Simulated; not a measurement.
# LiO: band structure with PBEsol

Crystal: LiO.

```
O Li
1.0
     2.67161    0.00000    0.00000
     0.00000    2.67161    0.00000
     0.00000    0.00000    2.13188
O Li
1 1
Cartesian
  1.3358 1.3358 1.0659
  0.0000 0.0000 0.0000
```

The cell comes from a database or a generator and needn't be the stable form of this composition.

```
Program                             : unnamed code
Task                                : band structure
Functional                          : PBEsol
Potentials or basis                 : built-in PAW
Cutoff                              : 420 eV (not typed: the program's choice for these potentials)
k mesh                              : 10 × 10 × 12
Occupations                         : fermi-dirac, width 0.05 eV
Spin                                : no spin polarisation
Path                                : [["G", "X", "M", "G", "Z", "R", "A", "Z"], ["X", "R"], ["M", "A"]]
Points for each segment of the path : 14
```

| Item | Value |
| --- | --- |
| Pressure | -5.6 GPa |
| Band gap on the k mesh | none (metal or under the smearing width) |

Stress tensor (GPa, compression positive):
```
-3.64  0.00  0.00
 0.00 -3.64  0.00
 0.00  0.00 -9.55
```

Levels at the corners of the path, in eV from the Fermi level:
| point | band 1 | band 2 | band 3 | band 4 | band 5 | band 6 | band 7 | band 8 |
| --- | --- | --- | --- | --- | --- | --- | --- | --- |
| Γ | -43.11 | -18.28 | -1.32 | -1.32 | 1.83 | 8.40 | 14.53 | 18.85 |
| X | -43.07 | -17.75 | -4.67 | -0.71 | 2.05 | 9.27 | 14.22 | 15.76 |
| M | -43.03 | -16.94 | -4.59 | -4.59 | 2.21 | 11.25 | 14.19 | 14.19 |
| Γ | -43.11 | -18.28 | -1.32 | -1.32 | 1.83 | 8.40 | 14.53 | 18.85 |
| Z | -42.89 | -15.87 | -5.45 | 0.26 | 0.26 | 8.47 | 16.46 | 18.45 |
| R | -42.86 | -15.15 | -5.12 | -2.97 | 0.57 | 12.34 | 12.60 | 15.15 |
| A | -42.83 | -14.59 | -4.22 | -1.79 | -1.79 | 8.86 | 10.26 | 10.26 |
| Z | -42.89 | -15.87 | -5.45 | 0.26 | 0.26 | 8.47 | 16.46 | 18.45 |
| X | -43.07 | -17.75 | -4.67 | -0.71 | 2.05 | 9.27 | 14.22 | 15.76 |
| R | -42.86 | -15.15 | -5.12 | -2.97 | 0.57 | 12.34 | 12.60 | 15.15 |
| M | -43.03 | -16.94 | -4.59 | -4.59 | 2.21 | 11.25 | 14.19 | 14.19 |
| A | -42.83 | -14.59 | -4.22 | -1.79 | -1.79 | 8.86 | 10.26 | 10.26 |

Wall time 0.76 s on 2 threads of Intel(R) Xeon(R) 6975P-C (Granite Rapids) (shared host), peak memory 0.29 GiB.

Caveat: the pressure holds a Pulay correction of +0.9 GPa for the finite cutoff; an odd number of electrons without spin polarisation forces a metal; a magnetic or distorted state may lie lower; the PAW data sets come from PBE, with cores solved anew for the run's functional, which leaves a small shift of forces and pressure.
